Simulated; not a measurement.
# CuRhO2: further runs on the relaxed cell

This session takes CuRhO2 and sets out to repeat the electronic structure at other levels of theory.

Computed with an electronic-structure code (DFT PBE, scalar-relativistic, plane waves, PAW, unless a step's input says otherwise).

3 further runs of the same task are left out: 3 set aside as unsound or not needed.

**1. The system as given**

It takes space group R-3m (No. 166, trigonal). The conventional cell has a = 3.122 Å, b = 3.122 Å, c = 17.117 Å, α = 90.00°, β = 90.00°, γ = 120.00°. Around Cu (site symmetry -3m) lie 2 O at 1.85 Å. Around Rh (site symmetry -3m) lie 6 O at 2.06 Å. Around O (site symmetry 3m) lie 1 Cu at 1.85 Å and 3 Rh at 2.06 Å.

As a file:

```cif
data_structure
_symmetry_space_group_name_H-M 'R-3m:H'
_symmetry_Int_Tables_number 166
_cell_length_a 3.1222
_cell_length_b 3.1222
_cell_length_c 17.1174
_cell_angle_alpha 90.000
_cell_angle_beta 90.000
_cell_angle_gamma 120.000
_cell_volume 144.51
loop_
_atom_site_label
_atom_site_type_symbol
_atom_site_symmetry_multiplicity
_atom_site_Wyckoff_symbol
_atom_site_fract_x
_atom_site_fract_y
_atom_site_fract_z
_atom_site_occupancy
Cu1 Cu 3 a 0.00000 0.00000 0.00000 1
Rh1 Rh 3 b 0.66667 0.33333 0.83333 1
O1 O 6 c 0.33333 0.66667 0.77454 1
```

This cell was relaxed beforehand with the same method: volume 12.04 Å³/atom, gap on the mesh 0.68 eV.

**2. Level of theory: r2SCAN**

The input, input.yaml:

```yaml
crystal:
  lattice:
    - [1.5611249357, 0.9013159019, 5.7057943949]
    - [-1.5611249357, 0.9013159019, 5.7057943949]
    - [0.0, -1.8026318038, 5.7057943949]
  atoms:
    - { symbol: Cu, position: [0.0, 0.0, 0.0], spin: 1.0 }
    - { symbol: Rh, position: [0.5, 0.5, 0.5], spin: 1.0 }
    - { symbol: O, position: [0.1078726739, 0.1078726739, 0.1078726739] }
    - { symbol: O, position: [0.8921273261, 0.8921273261, 0.8921273261] }
basis:
  ecutwfc: 500
kpoints:
  mp_grid: { grid: [12, 12, 12] }
  band_path:
    path:
      - [[0.0, 0.0, 0.0], [0.5, 0.5, 0.5], [0.81669804, 0.18330196, 0.5]]
      - [[0.5, -0.18330196, 0.18330196], [0.5, 0.0, 0.0], [0.0, 0.0, 0.0], [0.34165098, -0.34165098, 0.0]]
      - [[0.65834902, 0.0, 0.34165098], [0.5, 0.0, 0.5], [0.0, 0.0, 0.0]]
    npoints: 14
hamiltonian:
  xc: r2scan
scf:
  occupations: { method: gaussian, width: 0.02 }
  n_extra_bands: 10
output:
  forces: true
  stress: true
  eigenvalues: true
  populations: true
  dos: { projected: true, de: 0.02, nscf_kmesh: { grid: [18, 18, 18] } }
  bader: true
  write_density: true
  write_potential: true
  elf: true
  volumetric_format: npy
magnetization:
  spin_polarized: true
```

Run with:

```console
$ dft run input.yaml --threads 1 --pin off --max-ram 2560MiB --backend cpu --events-out ev --progress --plain --runs-dir out
```

Log:

```text
Warning: RAYON_NUM_THREADS=1 ignored (pool sized by the plan → 1); use --threads N
basis.fft_grid_basis auto: the FFT boxes are laid along the combinations [[1, -1, 0], [0, 1, 0], [0, -1, 1]] of the cell's own vectors, 3.122, 5.984 and 3.122 Å long. The dense box has 24×45×24 points. Along the cell's own vectors, as sized, it would have 45×45×45, 3.52 times as many. Of the 12 symmetry operations that the crystal satisfies within crystal.symmetry.tolerance (time reversal apart; of a slab, those that keep its plane) the dense box along the cell's own vectors carries 12, and the one as laid loses 8 of those. basis.fft_grid_basis: typed keeps the cell's own vectors: state it where this run's energies or levels are differenced outside the engine with another run's, or held beside a run that keeps those vectors. Those combinations have planes normal to reciprocal vector 3, as the cell's own vectors have. Each planar average written beside output.write_density, output.write_potential has a row for each plane of the box: 24. The volumetric files lie along those combinations, not along the cell's own vectors: a cube or XSF file states them, and fields.json those of NumPy files.
scf.n_extra_bands = 10 over 24 filled bands (N_el = 48.0): the run solves 34 bands
Engine: dft, x86_64-unknown-linux-gnu
Pseudopotentials: kind: paw
Pseudopotential: Cu, paw, valence charge 19, recommended cutoff 500 eV (meta_gga), Cu.paw
Pseudopotential: Rh, paw, valence charge 17, recommended cutoff 500 eV (meta_gga), Rh.paw
Pseudopotential: O, paw, valence charge 6, recommended cutoff 500 eV (meta_gga), O.paw
Functional definition: r2SCAN
  parameter k0 = 0.174
  parameter k1 = 0.065
  parameter a1 = 4.9479
  exchange = r2scan_x(k0 = k0, k1 = k1, a1 = a1)
  correlation = r2scan_c
Crystal: 4 atoms, lattice volume = 48.171 Å³
Basis set: ecut = 500 eV, 1221 PW (Γ), FFT grids on a1−a2, a2, −a2+a3, exchange–correlation on 96×180×96 points (64 copies of the dense FFT grid, shifted against one another)
Bands: 34, of which v1, the nominal top of the filled ones, is band 24 counted from 1 (23 counted from 0)
Symmetry: 12 space group operations
Space group: R-3m (ITA 166), of the structure as read, at distance tolerance 3.6e-5 Å
Magnetic group: BNS 166.97 (UNI 1327), of the structure as read, at distance tolerance 3.6e-5 Å
k-points: 189 of 1728
Non-local potential: Cu, projectors of the file, l = 0: 3, l = 1: 2, l = 2: 3, l = 3: 1
Non-local potential: Rh, projectors of the file, l = 0: 3, l = 1: 2, l = 2: 2, l = 3: 1
Non-local potential: O, projectors of the file, l = 0: 2, l = 1: 2, l = 2: 1
PAW form: soft (Blöchl's): semilocal exchange-correlation on the pseudo side does not see the compensation charge
PAW frozen core: Cu, regenerated for the run's functional (the file was generated under x = pbe(κ = 0.804, μ = 0.2195149727645171), c = pbe(β = 0.06672455060314922))
PAW frozen core: Rh, regenerated for the run's functional (the file was generated under x = pbe(κ = 0.804, μ = 0.2195149727645171), c = pbe(β = 0.06672455060314922))
PAW frozen core: O, regenerated for the run's functional (the file was generated under x = pbe(κ = 0.804, μ = 0.2195149727645171), c = pbe(β = 0.06672455060314922))
PAW one-centre angular grid: Cu, 590 points (default); XC on 160 Gauss nodes
PAW one-centre angular grid: Rh, 590 points (default); XC on 160 Gauss nodes
PAW one-centre angular grid: O, 302 points (default); XC on 160 Gauss nodes
Initial density: superposition of atomic densities (chi_scale 0.1, normalization cell, long waves kept (reshape's long-wave potential 0.51 eV rms))
Starting moments: Σ|m| = 2 μB on 2 of 4 sites
Initial wavefunctions: pseudopotential atomic-orbital guess
Functional: x = r2scan, c = r2scan; τ floored in thin density (d = 2e-4 eV/Å³)
SCF iter   1: F=—  HF=-14181.663393 eV  |F-HF|=—  |Δ(HF+E_count)|=         —  Δρ=7.62e-2 (↑7.62e-2 ↓7.49e-2)  dr2=1.05e1  dr2_τ=5.73e-2  dr2_m=1.35e-1  M=0.639 μB ∫|m|=0.867 μB  β_m=0.44  ethr=3.10e-3  ⟨swp⟩=5.6  Hψ=50879  notcnv=0
Mixer restart at iter 1: flushing history
preconditioner: auto → Kerker (q_TF=auto, 2.727 Å⁻¹)  [metal: Δε(μ)=0.001 eV  Ē_g=15.337 eV  σ=0.020 eV  W_gap=0.03  n_scr=16 (ndim 8)  ℏωp=30.3 eV  f_vac=0.007  D(μ)=6.67/eV (n_scr^D=110)]
spin=Collinear: Kerker preconditioning applied to the charge; magnetization (m = ρ↑ − ρ↓) channel mixes plain (no charge-response kernel on spin).
SCF iter   2: F=—  HF=-14181.240110 eV  |F-HF|=—  |Δ(HF+E_count)|=   4.23e-1  Δρ=5.01e-2 (↑5.01e-2 ↓4.88e-2)  dr2=3.42e0  dr2_τ=2.04e-2  dr2_m=1.40e-1  M=0.238 μB ∫|m|=0.645 μB  β_m=0.30  ethr=3.10e-3  ⟨swp⟩=2.0  Hψ=21722  notcnv=0  defer=1829  κ⁻¹=1.0e0(r=1)
SCF iter   3: F=—  HF=-14181.457694 eV  |F-HF|=—  |Δ(HF+E_count)|=   2.18e-1  Δρ=3.24e-2 (↑3.24e-2 ↓3.17e-2)  dr2=1.38e0  dr2_τ=9.48e-3  dr2_m=7.34e-2  M=0.004 μB ∫|m|=0.414 μB  β_m=0.95  ethr=3.10e-3  ⟨swp⟩=2.0  Hψ=17764  notcnv=0  defer=1863  κ⁻¹=6.3e-2(r=2)
SCF iter   4: F=—  HF=-14181.630751 eV  |F-HF|=—  |Δ(HF+E_count)|=   1.73e-1  Δρ=1.50e-2 (↑1.37e-2 ↓1.50e-2)  dr2=3.12e-1  dr2_τ=3.02e-3  dr2_m=2.18e-2  M=0.000 μB ∫|m|=0.114 μB  β_m=0.41  ethr=2.88e-3  ⟨swp⟩=2.1  Hψ=20565  notcnv=0  defer=1822  κ⁻¹=1.2e-2(r=3)
SCF iter   5: F=—  HF=-14181.634625 eV  |F-HF|=—  |Δ(HF+E_count)|=   3.87e-3  Δρ=1.54e-2 (↑1.18e-2 ↓1.54e-2)  dr2=2.47e-1  dr2_τ=1.54e-3  dr2_m=2.00e-2  M=0.000 μB ∫|m|=0.080 μB  β_m=0.31  ethr=6.49e-4  ⟨swp⟩=1.9  Hψ=16642  notcnv=0  defer=1801  κ⁻¹=1.5e-3(r=4)
SCF iter   6: F=—  HF=-14181.645346 eV  |F-HF|=—  |Δ(HF+E_count)|=         —  Δρ=1.13e-2 (↑6.68e-3 ↓1.13e-2)  dr2=7.67e-2  dr2_τ=5.77e-4  dr2_m=1.93e-2  M=0.000 μB ∫|m|=0.086 μB  β_m=0.30  ethr=5.14e-4  ⟨swp⟩=2.0  Hψ=14827  notcnv=0  defer=1805
Mixer restart at iter 6: flushing history
SCF iter   7: F=—  HF=-14181.653269 eV  |F-HF|=—  |Δ(HF+E_count)|=   7.92e-3  Δρ=8.17e-3 (↑5.18e-3 ↓8.17e-3)  dr2=5.29e-2  dr2_τ=4.13e-4  dr2_m=1.06e-2  M=0.000 μB ∫|m|=0.069 μB  β_m=0.30  ethr=1.60e-4  ⟨swp⟩=2.0  Hψ=13909  notcnv=0  defer=1805  κ⁻¹=1.0e0(r=1)
SCF iter   8: F=—  HF=-14181.663334 eV  |F-HF|=—  |Δ(HF+E_count)|=   1.01e-2  Δρ=2.01e-3 (↑1.71e-3 ↓2.01e-3)  dr2=1.75e-2  dr2_τ=3.99e-5  dr2_m=3.42e-4  M=0.000 μB ∫|m|=0.020 μB  β_m=0.30  ethr=1.10e-4  ⟨swp⟩=2.6  Hψ=21099  notcnv=0  defer=1805  κ⁻¹=5.9e-3(r=2)
[... 4 lines left out ...]
SCF iter  13: F=—  HF=-14181.660602 eV  |F-HF|=—  |Δ(HF+E_count)|=   2.74e-5  Δρ=4.61e-4 (↑4.43e-4 ↓4.61e-4)  dr2=2.48e-4  dr2_τ=3.88e-7  dr2_m=5.88e-6  M=0.000 μB ∫|m|=0.003 μB  β_m=0.30  ethr=6.43e-7  ⟨swp⟩=1.0  Hψ=12852  notcnv=0  defer=1791  κ⁻¹=1.1e-4(r=7)
SCF iter  14: F=—  HF=-14181.660549 eV  |F-HF|=—  |Δ(HF+E_count)|=   5.39e-5  Δρ=1.77e-4 (↑1.77e-4 ↓1.70e-4)  dr2=4.08e-5  dr2_τ=9.36e-8  dr2_m=2.55e-6  M=0.000 μB ∫|m|=0.002 μB  β_m=0.30  ethr=5.17e-7  ⟨swp⟩=1.0  Hψ=12852  notcnv=0  defer=1791  κ⁻¹=8.1e-6(r=8)
SCF iter  15: F=—  HF=-14181.660544 eV  |F-HF|=—  |Δ(HF+E_count)|=   4.46e-6  Δρ=1.17e-4 (↑1.15e-4 ↓1.17e-4)  dr2=1.52e-5  dr2_τ=6.23e-8  dr2_m=2.67e-7  M=0.000 μB ∫|m|=0.001 μB  β_m=0.30  ethr=8.51e-8  ⟨swp⟩=2.0  Hψ=16517  notcnv=0  defer=1791  κ⁻¹=2.4e-6(r=8)
SCF iter  16: F=—  HF=-14181.660544 eV  |F-HF|=—  |Δ(HF+E_count)|=   2.58e-7  Δρ=1.07e-4 (↑1.07e-4 ↓8.92e-5)  dr2=9.99e-6  dr2_τ=2.29e-8  dr2_m=2.53e-7  M=0.000 μB ∫|m|=0.001 μB  β_m=0.30  ethr=3.18e-8  ⟨swp⟩=1.0  Hψ=12860  notcnv=0  defer=1791  κ⁻¹=3.3e-6(r=8)
SCF iter  17: F=—  HF=-14181.660544 eV  |F-HF|=—  |Δ(HF+E_count)|=   1.24e-8  Δρ=1.71e-5 (↑1.71e-5 ↓1.60e-5)  dr2=2.15e-7  dr2_τ=2.96e-9  dr2_m=4.75e-8  M=0.000 μB ∫|m|=0.000 μB  β_m=0.30  ethr=2.08e-8  ⟨swp⟩=1.1  Hψ=12927  notcnv=0  defer=1791  κ⁻¹=1.0e-6(r=8)
SCF iter  18: F=—  HF=-14181.660544 eV  |F-HF|=—  |Δ(HF+E_count)|=   4.36e-8  Δρ=7.31e-6 (↑7.31e-6 ↓7.14e-6)  dr2=1.67e-8  dr2_τ=8.11e-10  dr2_m=1.26e-8  M=0.000 μB ∫|m|=0.000 μB  β_m=0.30  ethr=4.48e-10  ⟨swp⟩=2.0  Hψ=20414  notcnv=0  defer=1791  κ⁻¹=3.5e-6(r=8)
SCF iter  19: F=—  HF=-14181.660544 eV  |F-HF|=—  |Δ(HF+E_count)|=   2.32e-8  Δρ=8.17e-6 (↑8.17e-6 ↓7.90e-6)  dr2=6.83e-8  dr2_τ=1.98e-10  dr2_m=2.01e-9  M=0.000 μB ∫|m|=0.000 μB  β_m=0.30  ethr=3.48e-11  ⟨swp⟩=2.0  Hψ=21544  notcnv=0  defer=1791  κ⁻¹=4.7e-6(r=8)
SCF iter  20: F=—  HF=-14181.660544 eV  |F-HF|=—  |Δ(HF+E_count)|=  3.42e-10  Δρ=1.97e-6 (↑1.97e-6 ↓1.52e-6)  dr2=3.22e-9  dr2_τ=2.36e-11  dr2_m=2.38e-10  M=0.000 μB ∫|m|=0.000 μB  β_m=0.30  ethr=3.48e-11  ⟨swp⟩=2.0  Hψ=21521  notcnv=0  defer=1791  κ⁻¹=3.4e-6(r=8)
SCF iter  21: F=—  HF=-14181.660544 eV  |F-HF|=—  |Δ(HF+E_count)|=   1.44e-9  Δρ=1.35e-6 (↑1.01e-6 ↓1.35e-6)  dr2=1.48e-9  dr2_τ=1.22e-11  dr2_m=7.83e-11  M=0.000 μB ∫|m|=0.000 μB  β_m=0.30  ethr=6.71e-12  ⟨swp⟩=10.6  Hψ=80156  notcnv=0  κ⁻¹=3.4e-7(r=8)
SCF iter  22: F=-14181.660544 eV  HF=-14181.660544 eV  |F-HF|=4.37e-11  |Δ(HF+E_count)|=  4.73e-10  Δρ=2.85e-7 (↑2.85e-7 ↓2.70e-7)  dr2=9.66e-11  dr2_τ=1.56e-12  dr2_m=3.17e-12  M=0.000 μB ∫|m|=0.000 μB  ethr=3.09e-12  ⟨swp⟩=6.0  Hψ=53069  notcnv=0
SCF 1 converged in 22 iterations: F = -14181.660544 eV  dr2 = 9.66e-11
WARN: the starting moments were not kept: the SCF closed with an absolute magnetisation of 1.9e-6 μB, where they sum to 2 μB in size (2 sites). That is at most 0.1 of that sum. Measured as dr2_m measures the in/out step, that magnetisation stands 8.5e-13 eV from none, at or under the dr2_threshold of 1.0e-7 eV: it is no larger than a step whose dr2_m would equal this threshold. The system may hold no moment; this SCF shows only that its start led to no more than that. To try another start: raise the starting moments (crystal.atoms[].spin, magnetization.per_species, magnetization.initial_magnetization, or on a non-collinear deck that types none of these the spinor_matrix: blocks that start its atoms; where the total moment is fixed, keep their sum and leave initial_magnetization as it is; typed ones take the place of any that the run laid by itself, positive ones on a crystal's lanthanoids without a Hubbard term where scf.initial_density.shell_occupations: [] is typed) or, if the notice of its spin-set hold's release reads "site moments contracting" or "site moments show no strong build", lengthen the hold (scf.mixing.spin_hold: { on: { confirm: 4 } }). Each may lead to a state that holds a moment. A second SCF, from the converged charge density, with the starting moments and any scf.initial_density.shell_occupations laid on it anew, would have followed, and was not run: the deck does not ask for one (magnetization.retry_lost_moments is false, the default). To let it run, set magnetization.retry_lost_moments: true and run the deck again, where that key's refused combinations let it; where memory then withholds it, that run's warning says so.
this state was not tested for a lower state beside it, because the mixer in use, unlike msr1, does not test its closes by its own steps (another_mixer; see scf.mixing.algorithm and scf.lower_state_search)
NSCF: frozen V_eff on 101 k-points
NSCF: frozen V_eff on 580 k-points
SCF converged after 22 iterations
Magnetization: 0.0000 μB (24.0000 up, 24.0000 down)
Absolute magnetization: 0.0000 μB (∫|ρ↑−ρ↓|, with the PAW one-centre terms)
Spin contamination: 0.0000 ħ² per cell (⟨S²⟩ above its minimum at these occupations)
Per-site moments (μB) at R_I (Å): [(1.3985854408877977e-7, 0.7616803814006005), (4.023192687383132e-7, 0.8516223070097372), (-1.5616916323839235e-7, 0.7616803814006007), (-1.5616916316924564e-7, 0.7616803814006005)]
Free energy (F): -14181.660544 eV
Harris-Foulkes:  -14181.660544 eV  (|F-HF|=4.37e-11)
Internal energy: -14181.660544 eV  (E = F + TS)
E sigma→0 (E₀):  -14181.660544 eV
Fermi energy:    12.164291 eV
--- Per-component energies (eV) ---
  E_band       = -720.522525
  E_kinetic    = 1219.641500
  E_local      = -7586.280230  (includes V_loc(G=0)·N_el)
  E_nonlocal   = 852.156995
  E_hartree    = 3119.480019
  E_xc         = -442.894889
  E_vxc        = -641.771716  (∫ρ·V_xc dr)
  E_paw        = -5605.796677  (= ΣΔE_a)
  E_vpaw       = -845.436638  (= ΣTr[D̂ρ^β])
  E_aug_tail   = 0.002242  (compensation charges beyond the density's cutoff)
  E_vtau       = 42.204610  (kinetic-family band-sum trace: ∫τ·v_τ [+ j·A + Jᵃ·Aᵃ] dr)
  E_ewald      = -5737.234554
  E_core_change = -0.734949  (= ΣΔE_core)
  E_smearing   = -0.000000  (= −TS)
  E_closure    = -0.000000  (closes the sum)
  Σ components = -14181.660544   (vs F -14181.660544, Δ=0.00e0)
--- Forces (eV/Å), atoms counted from 1 ---
  atom   1  Cu     0.00000000     0.00000000    -0.00000000
  atom   2  Rh     0.00000000     0.00000000     0.00000000
  atom   3  O      0.00000000     0.00000000    -0.08720209
  atom   4  O      0.00000000    -0.00000000     0.08720209
  max |Σ_I F_I| component: 1.39e-17 eV/Å
--- Stress (GPa, compression-positive) ---
       -4.474013       0.000000       0.000000
        0.000000      -4.474013      -0.000000
        0.000000      -0.000000      -5.917754
  P = ⅓ Tr σ = -4.9553 GPa (-49.553 kbar)
--- Band table (eV; the first three rows and the last of 378) ---
  k-point 0 ↑: bands = ["-103.8481", "-69.1957", "-59.8494", "-59.6050", "-59.6050", "-36.2823", "-36.2823", "-36.1602", "-9.3715", "-8.0486", "3.5131", "4.9455", "4.9455", "7.5718", "8.3095", "8.5005", "8.5005", "9.6280", "9.6280", "9.8467", "9.8467", "10.1302", "10.1302", "10.9180", "14.0991", "14.7693", "14.7693", "18.7371", "20.3275", "25.1775", "28.5595", "28.5595", "29.0984", "29.0984"]
  k-point 1 ↑: bands = ["-103.8480", "-69.1950", "-59.8494", "-59.6054", "-59.6051", "-36.2923", "-36.2845", "-36.1585", "-9.3137", "-8.0727", "3.6085", "4.8906", "5.0101", "7.6577", "7.8915", "8.2651", "8.6216", "9.7119", "9.7203", "9.8357", "9.8707", "10.2026", "10.2939", "10.9316", "14.2016", "14.5719", "14.7148", "19.0362", "20.4684", "25.3723", "27.0212", "27.7698", "28.2606", "28.9205"]
  k-point 2 ↑: bands = ["-103.8480", "-69.1928", "-59.8493", "-59.6065", "-59.6054", "-36.3195", "-36.2907", "-36.1538", "-9.1535", "-8.1381", "3.8774", "4.7969", "5.1851", "7.0363", "7.8383", "7.8815", "8.8357", "9.7682", "9.7917", "9.8466", "9.9483", "10.3747", "10.6539", "10.9800", "14.0691", "14.5331", "14.5818", "19.7229", "20.8748", "24.4469", "26.1439", "26.5788", "26.9588", "28.3020"]
  k-point 188 ↓: bands = ["-103.8481", "-69.1957", "-59.8494", "-59.6050", "-59.6050", "-36.2823", "-36.2823", "-36.1603", "-9.2389", "-8.2314", "4.4616", "5.0287", "5.0287", "5.9464", "7.9510", "7.9510", "8.4254", "9.8164", "9.8164", "9.8470", "9.8470", "10.6328", "10.6328", "11.3433", "14.4990", "14.4990", "15.2792", "17.0007", "20.9853", "25.5531", "28.3377", "28.3377", "28.6532", "28.6532"]
--- Löwdin populations: 4 sites ---
  site symbol       q [e]    m [muB]
     0     Cu     18.4054    -0.0000
     1     Rh     15.9355     0.0000
     2      O      6.7527    -0.0000
     3      O      6.7527    -0.0000
  spilling = 0.003201 (of n_electrons = 48.000000)
--- Bader charges: 4 sites ---
  site symbol  charge [e]  shift [e]    m [muB]
     0     Cu      0.6117     0.0049     0.0000
     1     Rh      1.3554     0.0031     0.0000
     2      O     -0.9836     0.0009     0.0000
     3      O     -0.9836     0.0009     0.0000
  estimated error of the sums over rays = 3.4e-4 e
```

Wall time 3.7 min (1 thread of Intel Xeon Platinum 8559C (Emerald Rapids), shared host); peak memory 1.3 GiB.

Site by site:

```csv
atom,Löwdin electrons,Bader charge (e),Bader volume (Å³)
Cu1,18.41,+0.61,15.6
Rh2,15.94,+1.36,12.2
O3,6.75,-0.98,10.2
O4,6.75,-0.98,10.2
```

The Löwdin counts miss 0.15 of the 48 electrons, which the atomic orbitals do not span, so they are no charges.

bands.tsv at the labelled points (eV, zero at the valence-band top; the bands nearest the gap):

```tsv
point	band 23 up	band 23 dn	band 24 up	band 24 dn	band 25 up	band 25 dn	band 26 up	band 26 dn
Γ	-1.57	-1.57	-0.78	-0.78	2.40	2.40	3.07	3.07
T	-1.06	-1.06	-0.35	-0.35	2.80	2.80	2.80	2.80
H2	-0.66	-0.66	-0.01	-0.01	2.15	2.15	2.19	2.19
H0	-0.66	-0.66	-0.01	-0.01	2.15	2.15	2.19	2.19
L	-0.78	-0.78	-0.46	-0.46	2.10	2.10	2.70	2.70
Γ	-1.57	-1.57	-0.78	-0.78	2.40	2.40	3.07	3.07
S0	-0.63	-0.63	-0.02	-0.02	2.11	2.11	2.20	2.20
S2	-0.63	-0.63	-0.02	-0.02	2.11	2.11	2.20	2.20
F	-0.89	-0.89	-0.20	-0.20	1.90	1.90	2.96	2.96
Γ	-1.57	-1.57	-0.78	-0.78	2.40	2.40	3.07	3.07
```

Highest filled and lowest empty level along the path:

```
distance (1/Å)  highest filled (eV)  lowest empty (eV)
          0.00                -0.78               2.40
          0.16                -0.64               2.53
          0.31                -0.45               2.91
          0.47                -0.36               2.82
          0.73                -0.34               2.49
          1.10                -0.45               1.56
          1.46                -0.48               1.72
          1.83                -0.01               2.15
          1.98                -0.09               2.07
          2.19                -0.27               2.12
          2.40                -0.42               2.10
          2.65                -0.47               2.08
          2.98                -0.56               1.94
          3.32                -0.71               2.32
          3.66                -0.78               2.42
          4.03                -0.76               2.55
          4.43                -0.60               2.04
          4.82                -0.26               1.93
          5.11                -0.02               2.11
          5.30                -0.01               2.09
          5.48                -0.09               1.99
          5.66                -0.18               1.91
          5.93                -0.32               1.45
          6.27                -0.49               1.19
          6.62                -0.69               2.25
          6.97                -0.78               2.40
```

States per cell in windows of 1 eV, from dos.tsv and pdos.tsv (zero at the valence-band top):

```csv
from,to,total,Cu 3d,Rh 4d,O 2p
-8,-7,1.76,0.10,0.40,1.12
-7,-6,4.12,0.21,1.10,2.68
-6,-5,2.39,0.11,0.40,1.74
-5,-4,3.25,0.35,0.27,2.53
-4,-3,0.58,0.12,0.03,0.38
-3,-2,2.49,1.84,0.38,0.08
-2,-1,8.99,5.92,2.40,0.52
-1,0,4.38,0.93,2.35,0.81
0,1,0.02,0.01,0.01,0.00
1,2,1.34,0.07,0.71,0.25
2,3,2.69,0.08,1.45,0.91
3,4,1.25,0.10,0.15,0.27
4,5,0.69,0.04,0.07,0.13
5,6,0.07,0.00,0.00,0.00
6,7,0.70,0.02,0.01,0.06
```

Below -8 eV lie 20 or so more states.

Axes a, b and c in the maps are those of this run's conventional cell (a, b, c = 3.122, 3.122, 17.117 Å).

Density in a lattice plane of the grid's cell (edges 3.12 and 17.12 Å, at 0.000 of the third edge), which holds Cu and Rh and O.

Ten even steps from ' ' (0.03 e/Å³) to '@' (70.31 e/Å³):
```
            
..          
            
            
            
            
            
            
            
::          
            
            
            
            
            
            
            
..          
            
@@..      ..
```
Columns run along the first of these edges and rows up along the second, over one cell in 6 and 20 even steps from the bottom left corner. Atoms in the plane (fractional): Cu at (0.00, 0.00), Rh at (1.00, 0.50), O at (1.00, 0.11), O at (1.00, 0.89).

ELF in the same plane.

Values, 12 rows by 6 columns:
```
0.76 0.78 0.27 0.04 0.27 0.78
0.32 0.16 0.20 0.38 0.20 0.16
0.01 0.04 0.26 0.46 0.26 0.04
0.11 0.15 0.19 0.20 0.19 0.15
0.16 0.09 0.26 0.46 0.26 0.09
0.77 0.73 0.22 0.06 0.22 0.73
0.16 0.09 0.26 0.46 0.26 0.09
0.11 0.15 0.19 0.20 0.19 0.15
0.01 0.04 0.26 0.46 0.26 0.04
0.32 0.16 0.20 0.38 0.20 0.16
0.76 0.78 0.27 0.04 0.27 0.78
0.93 0.36 0.19 0.12 0.19 0.36
```
Columns run along the first of these edges and rows up along the second, over one cell in 6 and 12 even steps from the bottom left corner. Atoms in the plane (fractional): Cu at (0.00, 0.00), Rh at (1.00, 0.50), O at (1.00, 0.11), O at (1.00, 0.89).

Both are smooth fields of the valence electrons: close to the nuclei they are not physical.

Outside the cores ELF peaks at 0.86 in the shell around O, 0.6 Å from O; 0.85 on the O–Rh line, 0.7 Å from O; 0.85 on the O–Cu line, 0.6 Å from O.

(Continued in part 2 of 4.)
